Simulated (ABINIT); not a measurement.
A run of ABINIT 10.8.3 (patched build) is set up as follows.

The input run.abi:

```
# Pseudopotentials
pp_dirpath "./"
pseudos "Pt.GGA_PBE-JTH.xml, Mo.GGA_PBE-JTH.xml"

# Structure
acell 5.3318145023 5.3318145022 8.5549564621
rprim
     1.0000000000     0.0000000000     0.0000000000
    -0.5000000000     0.8660254038     0.0000000000
     0.0000000000     0.0000000000     1.0000000000
ntypat 2
znucl 78 42
natom 2
typat 1 2
xred
     0.3333333333     0.6666666667     0.5000000000
     0.6666666667     0.3333333333     0.0000000000
chkprim 0
chksymtnons 0
tolsym 1.0e-6

# Plane-wave basis
ecut 517.016339 eV
pawecutdg 38.0
pawxcdev 0
pawovlp -1

# k points
kptopt 1
ngkpt 11 11 6
nshiftk 1
shiftk 0.0 0.0 0.0

# Exchange and correlation
ixc 14

# Bands and occupations
nband 16
occopt 3
tsmear 0.05 eV

# SCF cycle
nstep 100
tolvrs 1.0e-9

# Output
iomode 3
prtwf 0
prtden 0
prteig 0
prtebands 0
enunit 2

# Relaxation
ionmov 2
ntime 60
tolmxf 5.0e-5
optcell 2
dilatmx 1.08
ecutsm 0.5
```

Potentials or basis: JTH PAW PBE v2.0.

Command:

```sh
$ abinit run.abi > log 2>&1
```

Task: Estimate the relaxed cell.

Result: a = 2.821 Å, b = 2.821 Å, c = 4.545 Å, α = 90.00°, β = 90.00°, γ = 120.00°.

Task: Predict the relaxed volume.

Result: 15.67 Å³/atom.

Step by step:
```tsv
step	energy change (eV)	largest force (eV/Å)	pressure (GPa)	volume (Å³)
1	0.0000	0.0000	1.04	31.21
2	-0.0006	0.0000	0.20	31.31
3	-0.0007	0.0000	-0.11	31.35
4	-0.0007	0.0000	-0.12	31.34
5	-0.0007	0.0000	-0.03	31.33
6	-0.0007	0.0000	-0.01	31.33
```

Caveat: the PAW data sets were made with another functional, which shifts forces and pressure a little. Spin-orbit coupling is left out, which matters for the levels of Pt.

The revPBE cell relaxation behind this (2 atoms in its input) took 2.9 min on one thread of Arm Neoverse V2. The host was shared with other jobs.
